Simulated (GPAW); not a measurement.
# MgSe (F-43m) in GPAW: single point with PBE

Aim: the single point of MgSe with PBE.

Everything below comes from runs of GPAW 26.7.0. Logs are shortened: lines on timing, memory, paths and dates and some standing lists are left out, and cuts for length are marked. The log counts tension as positive stress, the text compression.

### Step 1. The structure

The structure is cubic, space group F-43m (No. 216). Conventional cell: a = 5.938 Å, b = 5.938 Å, c = 5.938 Å, α = 90.00°, β = 90.00°, γ = 90.00°. Se (site symmetry -43m) is surrounded by 4 Mg at 2.57 Å. Mg (site symmetry -43m) has 4 Se at 2.57 Å as nearest neighbours.

The cell comes from a database or a generator and needn't be the stable form of this composition.

### Step 2. Single point, PBE

run.py reads:

```python
from ase import Atoms
from ase.dft.bandgap import bandgap
from ase.io import write
from ase.units import GPa
from gpaw import GPAW, PW

atoms = Atoms(['Se', 'Mg'],
              cell=[[0.0, 2.9689276942, 2.9689276942],
                    [2.9689276942, 0.0, 2.9689276942],
                    [2.9689276942, 2.9689276942, 0.0]],
              scaled_positions=[[0.75, 0.75, 0.75],
                                [0.0, 0.0, 0.0]],
              pbc=True)

calc = GPAW(mode=PW(550),
            xc='PBE',
            kpts={'size': (6, 6, 6), 'gamma': True},
            occupations={'name': 'fermi-dirac', 'width': 0.05},
            setups={'Mg': '2'},
            nbands=-8,
            convergence={'density': 1e-05, 'energy': 1e-05},
            maxiter=80,
            txt='gpaw.txt')
atoms.calc = calc
energy = atoms.get_potential_energy()
forces = atoms.get_forces()
stress = atoms.get_stress()
calc.write('gs.gpw')
write('result.traj', atoms)
print(f'Energy: {energy:.6f} eV')
print('Forces (eV/A):')
print(forces.round(4))
print('Stress (GPa):', (stress / GPa).round(3))
print('Fermi level:', round(calc.get_fermi_level(), 4), 'eV')
print(f'Gap: {bandgap(calc)[0]:.4f} eV, direct: {bandgap(calc, direct=True)[0]:.4f} eV')
```

Potentials or basis: GPAW PAW data sets (gpaw-data 1.2.1), other valence, pw.

On the command line:

```
$ OMP_NUM_THREADS=1 python run.py
```

gpaw.txt:

```text
__  _  _
 | _ |_)|_||  |
 |__||  | ||/\| - 26.7.0

Input parameters:
  mode=PW(ecut=550.0),
  convergence={'density': 1e-05, 'energy': 1e-05},
  kpts=MonkhorstPack(size=(6, 6, 6), gamma=True),
  maxiter=80,
  nbands=-8,
  occupations=Occupations(name='fermi-dirac', width=0.05),
  setups={'Mg': '2'},
  xc=XC(name='PBE')

Diagonalizing LCAO Hamiltonian
Converting LCAO to pw mode

                     Se

       Mg

Atoms  # Å, Bohr magnetons
|   | symbol |        x |        y |        z |    initial magnetic moments |
|---|--------|----------|----------|----------|-----------------------------|
| 0 |     Se | 4.453392 | 4.453392 | 4.453392 | ( 0.0000,  0.0000,  0.0000) |
| 1 |     Mg | 0.000000 | 0.000000 | 0.000000 | ( 0.0000,  0.0000,  0.0000) |

Unit cell  # Å
| periodic |        x |        y |        z |  lengths |    angles |
|----------|----------|----------|----------|----------|-----------|
|      yes | 0.000000 | 2.968928 | 2.968928 | 4.198698 | 60.000000 |
|      yes | 2.968928 | 0.000000 | 2.968928 | 4.198698 | 60.000000 |
|      yes | 2.968928 | 2.968928 | 0.000000 | 4.198698 | 60.000000 |

Number of symmetries: 24
Symmetry operations  # r_c * U_cc + t_c -> r_c
|    | kind |            matrix            |
|----|------|------------------------------|
|  0 |  E   |  1, 0, 0,  0, 1, 0,  0, 0, 1 |
|  1 |  σ   |  1, 0, 0,  0, 0, 1,  0, 1, 0 |
|  2 |  σ   |  1, 0,-1,  0, 1,-1,  0, 0,-1 |
|  3 |  C3  |  1, 0,-1,  0, 0,-1,  0, 1,-1 |
|  4 |  C3  |  1,-1, 0,  0,-1, 1,  0,-1, 0 |
|  5 |  σ   |  1,-1, 0,  0,-1, 0,  0,-1, 1 |
|  6 |  σ   |  0, 1, 0,  1, 0, 0,  0, 0, 1 |
|  7 |  C3  |  0, 1, 0,  0, 0, 1,  1, 0, 0 |
|  8 |  C2  |  0, 1,-1,  1, 0,-1,  0, 0,-1 |
|  9 |  S4  |  0, 1,-1,  0, 0,-1,  1, 0,-1 |
| 10 |  C3  |  0, 0, 1,  1, 0, 0,  0, 1, 0 |
| 11 |  σ   |  0, 0, 1,  0, 1, 0,  1, 0, 0 |
| 12 |  S4  |  0, 0,-1,  1, 0,-1,  0, 1,-1 |
| 13 |  C3  |  0, 0,-1,  0, 1,-1,  1, 0,-1 |
| 14 |  S4  |  0,-1, 1,  1,-1, 0,  0,-1, 0 |
| 15 |  C2  |  0,-1, 1,  0,-1, 0,  1,-1, 0 |
| 16 |  C3  |  0,-1, 0,  1,-1, 0,  0,-1, 1 |
| 17 |  S4  |  0,-1, 0,  0,-1, 1,  1,-1, 0 |
| 18 |  S4  | -1, 1, 0, -1, 0, 1, -1, 0, 0 |
| 19 |  C3  | -1, 1, 0, -1, 0, 0, -1, 0, 1 |
| 20 |  C3  | -1, 0, 1, -1, 1, 0, -1, 0, 0 |
| 21 |  S4  | -1, 0, 1, -1, 0, 0, -1, 1, 0 |
| 22 |  σ   | -1, 0, 0, -1, 1, 0, -1, 0, 1 |
| 23 |  C2  | -1, 0, 0, -1, 0, 1, -1, 1, 0 |

BZ-sampling:
  Number of BZ points: 216
  Number of IBZ points: 16

  Monkhorst-Pack size: [6, 6, 6]
  Monkhorst-Pack shift: [0.08333333333333333, 0.08333333333333333, 0.08333333333333333]

K-points  # in reciprocal-cell coordinates
|     |                                coordinates |     weight |
|-----|--------------------------------------------|------------|
|   0 | (  0.00000000,   0.00000000,   0.00000000) | 0.00462963 |
|   1 | (  0.16666667,   0.16666667,   0.00000000) | 0.02777778 |
|   2 | (  0.16666667,   0.16666667,   0.16666667) | 0.03703704 |
|   3 | (  0.33333333,   0.16666667,   0.16666667) | 0.05555556 |
|   4 | (  0.33333333,   0.33333333,  -0.33333333) | 0.05555556 |
|   5 | (  0.33333333,   0.33333333,   0.00000000) | 0.02777778 |
|   6 | (  0.33333333,   0.33333333,   0.16666667) | 0.11111111 |
|   7 | (  0.33333333,   0.33333333,   0.33333333) | 0.03703704 |
|   8 | (  0.50000000,   0.33333333,  -0.33333333) | 0.11111111 |
|   9 | (  0.50000000,   0.33333333,  -0.16666667) | 0.05555556 |
| ... |                                            |            |
|  15 | (  0.50000000,   0.50000000,   0.50000000) | 0.01851852 |

Plane wave coefficients: 1544
Cutoff: 550.0 eV

Spin-components: 1 (collinear spins)
Bands:           12
Projectors:      8
Spin-degeneracy: 2
Datatype:        complex128

Density:
  Valence electrons: 8.0
  Components: 1
  Grid points: [24 24 24]
  Charge: 0.0  # |e|

Potential:
  Grid points: [24 24 24]

species:
  Se:
    name:    Selenium
    Z:       34.0
    valence: 6
    core:    28
    charge:  0.0  # [|e|]
    compensation charges:
      type: gauss
      rc: 0.27  # [Å]
      lmax: 2
    cutoffs:
      filter: 1.77  # [Å]
      core: 2.67  # [Å]
    projectors
    | kind |    occ | energy [eV] | rcut [Å] |
    |------|--------|-------------|----------|
    |   4s |  2.000 |     -17.277 |    0.847 |
    |   4p |  4.000 |      -6.512 |    1.005 |
    |    s |        |       9.935 |    0.847 |
    |    p |        |      20.699 |    1.005 |
    |    d |        |       0.000 |    0.847 |

    Using partial waves for Se as LCAO basis

  Mg:
    name:    Magnesium
    Z:       12.0
    valence: 2
    core:    10
    charge:  0.0  # [|e|]
    compensation charges:
      type: gauss
      rc: 0.32  # [Å]
      lmax: 2
    cutoffs:
      filter: 1.86  # [Å]
      core: 2.86  # [Å]
    projectors
    | kind |    occ | energy [eV] | rcut [Å] |
    |------|--------|-------------|----------|
    |   3s |  2.000 |      -4.705 |    1.005 |
    |   3p |  0.000 |      -1.330 |    1.058 |
    |    s |        |      22.506 |    1.005 |

    Using partial waves for Mg as LCAO basis

Reference energy: -71553.177009  # eV

eigensolver:
  PPCG
  Converge bands: occupied
  niter=2

density mixing:
  MSR1-Mixer
  Pratt-step length: 0.05
  Maximum mixing coefficient: 0.75
  Old densities: 10
  SVD Regularization: 0.005
  Good broyden scale: 1.0
  Trust region scale: 1.0
  Backstep threshold: 4.0
  History deletion threshold: 6.0
  Fourier metric: weight=20.0, sigma=0.015

occupation numbers:
  Fermi-Dirac:
    width: 0.0500  # eV

poisson solver:
  ecut: 4400.0  # eV

xc functional:
  name: PBE with 2 nearest neighbor stencil

convergence criteria:
- Maximum integral of absolute [dens]ity change: 1e-05 electrons / valence electron
- Maximum [total energy] change in last 3 cyles: 1e-05 eV / valence electron
- Maximum integral of absolute [eigenst]ate change: 4e-08 eV^2 / valence electron
maximum number of iterations: 80

SCF iterations
|iter     | |      energy | eigst |  dens |
|---------|-|-------------|-------|-------|
|iter:   1| |   -7.726612 | -0.63 |       |
|iter:   2| |   -7.669941 | -2.59 | -0.81 |
|iter:   3| |   -7.445483 | -1.85 | -0.85 |
|iter:   4| |   -7.450688 | -3.45 | -1.45 |
|iter:   5| |   -7.452040 | -4.25 | -1.87 |
|iter:   6| |   -7.452059 | -5.68 | -2.98 |
|iter:   7| |   -7.452063c| -6.88 | -3.38 |
|iter:   8| |   -7.452063c| -7.61c| -4.59 |
|iter:   9| |   -7.452063c| -8.17c| -5.11c|

Converged in 9 steps
Energy contributions relative to reference atoms: (reference = -71553.177009)

Energy contributions:
  Kinetic:          12.055349
  Coulomb:         -10.753674
  Zero:             -0.006651
  External:          0.000000
  Xc:               -8.747086
  Entropy:          -0.000000
  Spinorbit:         0.000000
  ----------------------------
  Free energy:      -7.452063
  Extrapolated:     -7.452063

dipole moment: (-5.372388, -5.372388, -5.372388)  # |e|*Ang

Fermi level: 3.092
Eigenvalues  # (at kpt = [0.000, 0.000, 0.000])
| band index |      eig [eV] | occ [0-2] |
|------------|---------------|-----------|
|          0 |        -9.560 |     2.000 |
|          1 |         2.075 |     2.000 |
|          2 |         2.075 |     2.000 |
|          3 |         2.075 |     2.000 |
|          4 |         4.706 |     0.000 |
|          5 |         9.159 |     0.000 |
|          6 |         9.159 |     0.000 |
|          7 |         9.159 |     0.000 |
|          8 |        12.542 |     0.000 |
|          9 |        12.542 |     0.000 |
|         10 |        13.747 |     0.000 |
|         11 |        14.690 |     0.000 |

Gap: 2.630 eV
Transition (v -> c):
  (s=0, k=0, n=3, [0.00, 0.00, 0.00]) -> (s=0, k=0, n=4, [0.00, 0.00, 0.00])
No difference between direct/indirect transitions

Forces  # eV/Ang
|        x |        y |        z |
|----------|----------|----------|
| -0.00000 | -0.00000 | -0.00000 |  # Se   0
|  0.00000 |  0.00000 |  0.00000 |  # Mg   1

Stress tensor  # eV/Ang^3
|         x |         y |         z |
|-----------|-----------|-----------|
| -0.009899 |  0.000000 | -0.000000 |
|  0.000000 | -0.009899 |  0.000000 |
| -0.000000 |  0.000000 | -0.009899 |

# Writing to gs.gpw (mode='')
```

Wall time 5.1 s (1 thread of Arm Neoverse V2, shared host); peak memory 0.14 GiB.

The run converged, but some of its settings lie outside the range that counts as converged, so its numbers aren't taken as properties of the crystal.

What came out:

| Quantity | Value |
| --- | --- |
| Free energy | -7.4521 eV |
| Pressure | 1.6 GPa |
| Band gap on the k mesh | 2.63 eV, direct |

Caveat: the cutoff is short for stress and forces, so pressures can be off by a GPa or more.
